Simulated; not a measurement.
TaTi3: how the energy converges with the cutoff

TaTi3, Fm-3m, a = 6.533 Å. The structure is a Materials Project entry; whether it is the stable form wasn't checked. The program: PBE, PAW, cutoff varied, Γ-centred 12×12×12 mesh on 4 atoms, Gaussian smearing 0.10 eV; no spin polarisation. Single points at one geometry, the cutoff alone changed; ΔE is the energy at zero smearing over the run at 600 eV. The runs up to 350 eV lie under the cutoff recommended for these PAW datasets.

| cutoff (eV) | ΔE (meV/atom) |
| --- | --- |
| 200 | 4359.00 |
| 250 | 761.69 |
| 300 | 97.99 |
| 350 | 7.67 |
| 420 | 1.12 |
| 500 | ? |

Question: Assume ΔE falls exponentially with the cutoff, fit y = ln ΔE against x, the cutoff in eV, to the other rows, and predict the missing value.

Answer: y = 8.380, 6.636, 4.585, 2.037, 0.113. Means x = 304.0, y = 4.3502; Σ(Δx)² = 29320, ΣΔxΔy = -1141; the slope is their ratio. y = 16.18 − 0.03893 x, a factor of ten per 59 eV. At 500 eV this gives ΔE = 0.04 meV/atom. The run gave 0.37, a ratio of 0.11. Between neighbouring rows the decay runs from a factor of ten per 45 eV to one per 166 eV, so one exponential is only a rough guide. The fast fall gives way to a slow tail, so a fit to low cutoffs promises convergence too early.

Run times: 7 of the runs behind this (PBE single point; inputs of 4 atoms) needed 1 to 5.4 s of wall time each (median 1.4 s), on 2 threads (processor not recorded). The program was a development build.
